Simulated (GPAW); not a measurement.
Runs of GPAW 26.7.0 on BeSe. It takes space group F-43m (No. 216, cubic). The conventional cell has a = 5.070 Å, b = 5.070 Å, c = 5.070 Å, α = 90.00°, β = 90.00°, γ = 90.00°. Around Se (site symmetry -43m) lie 4 Be at 2.20 Å. Be (site symmetry -43m) is surrounded by 4 Se at 2.20 Å. 

```tsv
task	level	potentials or basis	k mesh	cutoff (eV)	smearing	maxiter	convergence	ranks	response ecut	response k mesh	gap on the mesh (eV)
single point	PBE	GPAW PAW data sets (gpaw-data 1.2.1), pw	7 × 7 × 7	650	fermi-dirac 0.05 eV	120	default	-	-	-	(a)
single point	HSE06	GPAW PAW data sets (gpaw-data 1.2.1), pw	6 × 6 × 6	600	fermi-dirac 0.05 eV	60	-	8	-	-	3.37
dielectric tensor	RPBE	the program's PAW data sets (release 1.2.1) made for this functional, pw	7 × 7 × 7	650	fermi-dirac 0.001 eV	150	-	-	80 eV	23 × 23 × 23	2.76
single point	PBE0	GPAW PAW data sets (gpaw-data 1.2.1), pw	6 × 6 × 6	600	fermi-dirac 0.05 eV	60	-	8	-	-	4.06
```

Alike in all rows: no spin polarisation; cell as given.

Estimate the missing entries.

(a) 2.66.

Caveats: an odd mesh through Γ misses points on the zone boundary, where band edges often lie (some runs); the long-wavelength limit can be off by a per cent or two (some runs).

A k mesh can miss the band edges, and the runs leave out spin-orbit coupling on Se.

Timing: 4 timed runs behind this (inputs of 2 atoms) took 3.1 s to 26 min of wall time each, on 1 to 8 threads or MPI ranks of various AMD EPYC and Intel Xeon processors. Among them: PBE single point, 3.1 s on one thread; PBE0 single point, 23 min on 8 MPI ranks; HSE06 single point, 26 min on 8 MPI ranks. Each time covers all that its run computed. The hosts were shared with other jobs.
